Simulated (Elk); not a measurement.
Here is an Elk 11.2.3 (patched build) calculation.

Contents of elk.in:

```
tasks
  0
  43
  33
  53

xctype
  3

rgkmax
  8.0

gmaxvr
  14.0

lmaxapw
  9

lmaxo
  8

nrmtscf
  1.5

nempty
  8

epspot
  1e-06

epsengy
  1e-05

maxscl
  120

stype
  3

swidth
  0.001837466

plot3d
  0 0 0
  1 0 0
  0 1 0
  0 0 1
  12 12 88

tshift
  .false.

sppath
  './'

avec
  5.97153455382 0.00000000000 0.00000000000
  0.00000000000 5.97153455382 0.00000000000
  0.00000000000 0.00000000000 46.26049553084

atoms
  1
  'Sb.in'
  4
  0.0000000000 0.0000000000 0.3063725490   0.000 0.000 0.000
  0.0000000000 0.0000000000 0.4354575163   0.000 0.000 0.000
  0.0000000000 0.0000000000 0.5645424837   0.000 0.000 0.000
  0.0000000000 0.0000000000 0.6936274510   0.000 0.000 0.000

ngridk
  6 6 1
```

File Sb.in:

```
 'Sb'                                       : spsymb
 'antimony'                                 : spname
  -51.0000                                  : spzn
   221954.9021                              : spmass
  0.280056E-06    2.6000    44.3358    600    : rminsp, rmt, rmaxsp, nrmt
  17                                        : nstsp
   1   0   1   2.00000  T                   : nsp, lsp, ksp, occsp, spcore
   2   0   1   2.00000  T
   2   1   1   2.00000  T
   2   1   2   4.00000  T
   3   0   1   2.00000  T
   3   1   1   2.00000  T
   3   1   2   4.00000  T
   3   2   2   4.00000  T
   3   2   3   6.00000  T
   4   0   1   2.00000  T
   4   1   1   2.00000  T
   4   1   2   4.00000  T
   4   2   2   4.00000  F
   4   2   3   6.00000  F
   5   0   1   2.00000  F
   5   1   1   1.00000  F
   5   1   2   2.00000  F
   1                                        : apword
    0.1500   0  F                           : apwe0, apwdm, apwve
   0                                        : nlx
   5                                        : nlorb
   0   2                                    : lorbl, lorbord
    0.1500   0  F                           : lorbe0, lorbdm, lorbve
    0.1500   1  F
   1   2                                    : lorbl, lorbord
    0.1500   0  F                           : lorbe0, lorbdm, lorbve
    0.1500   1  F
   2   2                                    : lorbl, lorbord
    0.1500   0  F                           : lorbe0, lorbdm, lorbve
    0.1500   1  F
   2   2                                    : lorbl, lorbord
    0.1500   0  F                           : lorbe0, lorbdm, lorbve
   -1.2137   0  T
   0   2                                    : lorbl, lorbord
    0.1500   0  F                           : lorbe0, lorbdm, lorbve
   -0.4804   0  T
```

Potentials or basis: APW+lo.

The run is started by

```bash
$ OMP_NUM_THREADS=8 elk
```

Question: Estimate the work function.

Answer: 4.80 eV.

Question: What does it give for the density of states at the Fermi level?

Answer: 0.97 states/eV per cell.

Caveat: levels beside a vacuum are less certain in this program; some core charge leaks from the spheres. Spin-orbit coupling is left out, which matters for the levels of Sb.

The Elk run behind this (4 atoms in its input) took 29 s (wall time) on 8 threads of Arm Neoverse V2. The host was shared with other jobs, which can slow a run.
